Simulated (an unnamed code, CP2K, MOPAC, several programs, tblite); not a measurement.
Energy against volume for K₂Sn₂O₃ (started from an entry of an open crystallographic database), at fixed shape and fractional coordinates, computed by several methods (PBE and r2SCAN, where shown, with plane waves in the unnamed code); the cell shown is that of r2SCAN. With free coordinates or axes held, a curve is too stiff, and on another method's shape its minimum isn't the method's own volume. The symmetry is R-3m (No. 166, trigonal); a = 6.014 Å, c = 14.256 Å in the conventional setting, 21.26 Å³ an atom. K has 6 O at 2.94 Å; K has 6 O at 3.01 Å; Sn has 3 O at 2.04 Å; O has 2 Sn at 2.04 Å and 4 K at 2.94–3.01 Å. Spin-unpolarised throughout; all numbers are computed. Energies count from each curve's lowest point; fits are third-order Birch-Murnaghan.

Space group R-3m:H (No. 166). a = 6.014 Å, b = 6.014 Å, c = 14.256 Å, α = 90.00°, β = 90.00°, γ = 120.00°

| atom | site | symmetry | x | y | z |
| --- | --- | --- | --- | --- | --- |
| K | 3a | -3m | 0.0000 | 0.0000 | 0.0000 |
| K | 3b | -3m | 0.3333 | 0.6667 | 0.1667 |
| Sn | 6c | 3m | 0.3333 | 0.6667 | 0.9083 |
| O | 9d | .2/m | 0.1667 | 0.3333 | 0.8333 |

PBE/DZVP (CP2K), on the shape of the cell shown:
```
V (Å³/atom)  E (meV/atom)
     18.710        159.97
     19.985         67.27
     21.261         17.57
     22.537          0.00
     23.812          5.26
```
V₀ = 22.83 Å³ an atom and B₀ = 48 GPa.

GFN2-xTB (tblite), on the shape of the cell shown, as a cluster of 84 atoms at the zone centre:
```tsv
V (Å³/atom)	E (meV/atom)
18.710	55.53
19.985	30.54
21.261	15.07
22.537	5.54
23.812	0.00
```
The lowest point is an end point, so the minimum isn't bracketed.

**Question.** PBE, on the shape of its own relaxed cell, gives
```
V (Å³/atom)  E (meV/atom)
     21.085         15.19
     21.758          3.64
     22.431          0.00
     23.104          2.96
     23.777         11.60
```
What equilibrium volume and bulk modulus follow?

**Answer.** V₀ = 22.45 Å³ an atom and B₀ = 53 GPa.

PM7 (MOPAC), on the shape of the cell shown, as a cluster of 84 atoms at the zone centre:

| V (Å³/atom) | E (meV/atom) |
| --- | --- |
| 18.710 | 0.00 |
| 19.985 | 83.95 |
| 21.261 | 199.36 |
| 22.537 | 335.89 |
| 23.812 | 477.65 |

The lowest point is an end point, so the minimum isn't bracketed.

r2SCAN, on the shape of its own relaxed cell:
```tsv
V (Å³/atom)	E (meV/atom)
19.985	17.15
20.623	4.08
21.261	0.00
21.899	3.50
22.537	13.45
```
V₀ = 21.27 Å³ an atom and B₀ = 63 GPa.

Wall-clock times, where recorded: PBE single point in the unnamed code (5 runs, 7 atoms), 2.7 to 2.9 s each on 2 threads; r2SCAN single point in the unnamed code (5 runs, 7 atoms), 6.7 to 7.5 s each on 2 threads. They ran on Arm Neoverse V1. Each time covers all that its run computed. The hosts were shared with other jobs. The unnamed code was a development build.
